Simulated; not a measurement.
Crystal: RbH.

```
Rb H
1.0
     0.00000    3.01850    3.01850
     3.01850    0.00000    3.01850
     3.01850    3.01850    0.00000
Rb H
1 1
Cartesian
  0.0000 0.0000 0.0000
  3.0185 3.0185 3.0185
```

Base run:

```yaml
Program: an electronic-structure code
Functional: PBEsol
Potentials_or_basis: all-electron PAW datasets made for the crystal
Cutoff: 200 eV (chosen from the basis error)
k_mesh: 6 × 6 × 6
Occupations: fermi-dirac, width 0.05 eV
Spin: no spin polarisation
```

Its results: band gap on the k mesh 2.73 eV, direct; pressure -0.6 GPa.

Question: The run is repeated on the same cell with these changes: functional from PBEsol to HSE06; cutoff from 200 eV (chosen from the basis error) to 220 eV (chosen from the basis error). What comes out?

Answer: Band gap on the k mesh 3.91 eV, direct; pressure -0.1 GPa.

HSE06 gives the wider gap, since exact exchange removes part of the self-interaction.

A k mesh can miss the band edges.

Wall time of the runs with 2 atoms in the input: PBEsol single point, 1 s on 2 threads; HSE06 single point, 37 s on one thread. They ran on AMD EPYC 7R43 (Zen 3). This isn't a like-for-like benchmark. The hosts were shared, so the times are rough. The program was a development build.
